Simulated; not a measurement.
A run of the program:

The input input.yaml:

```yaml
crystal:
  lattice:
    - [4.9589, 0.0, 0.0]
    - [0.0, 4.9589, 0.0]
    - [0.0, 0.0, 4.8396]
  atoms:
    - { symbol: Bi, position: [0.5, 0.0, 0.6082] }
    - { symbol: Bi, position: [0.0, 0.5, 0.3918] }
    - { symbol: In, position: [0.5, 0.5, 0.0] }
    - { symbol: In, position: [0.0, 0.0, 0.0] }
hamiltonian:
  xc: pbe
  pseudopotentials: { kind: paw }
kpoints:
  mp_grid: { grid: [6, 6, 6] }
scf:
  occupations: { method: gaussian, width: 0.013 }
output:
  forces: true
  stress: true
  eigenvalues: true
```

Potentials or basis: built-in PAW.

Run with:

```bash
$ dft run input.yaml --threads 2 --pin off --max-ram 5632MiB --backend cpu --events-out ev --progress --plain --runs-dir out
```

Hardware: 2 threads of Intel(R) Xeon(R) Platinum 8259CL CPU @ 2.50GHz (Skylake/Cascade Lake) (shared host).

Problem. How long does it take, and how much memory?

Solution. It took 4.1 s on 2 threads of Intel(R) Xeon(R) Platinum 8259CL CPU @ 2.50GHz (Skylake/Cascade Lake), with other jobs on the host, peak memory 0.48 GiB. Counts: scf iterations 6, plane waves 2325, k points 40, bands 34.
